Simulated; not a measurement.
Here is a calculation.

The input input.yaml:

```yaml
crystal:
  lattice:
    - [3.559, 0.0, 0.0]
    - [-1.7795, 3.0821844121, 0.0]
    - [0.0, 0.0, 6.22]
  atoms:
    - { symbol: Se, position: [0.6666666667, 0.3333333333, 0.75] }
    - { symbol: Se, position: [0.3333333333, 0.6666666667, 0.25] }
    - { symbol: Ti, position: [0.0, 0.0, 0.5] }
    - { symbol: Ti, position: [0.0, 0.0, 0.0] }
hamiltonian:
  xc: pbe
  pseudopotentials: { kind: paw }
kpoints:
  mp_grid: { grid: [8, 8, 4] }
scf:
  occupations: { method: fermi_dirac, width: 0.05 }
phonons:
  method: dfpt
```

Potentials or basis: built-in PAW.

Launch:

```sh
$ dft run input.yaml --threads 2 --pin off --max-ram 5632MiB --backend cpu --events-out ev --progress --plain --runs-dir out
```

Question: Predict the highest phonon frequency at Γ.

Answer: 277 cm⁻¹.

Question: Estimate the band gap on the k mesh.

Answer: None (metal or under the smearing width).

Phonon frequencies in cm⁻¹ (negative: imaginary):
```csv
q point,frequencies
"(0.000, 0.000, 0.000)",0 0 0 183 183 225 230 236 236 239 239 277
```

Run time: the PBE phonon run behind this took 55 s of wall time on 2 threads of Intel Xeon at 2.7 GHz, with a peak memory of 0.94 GiB. The host was shared, so the time is rough. The program was a development build.
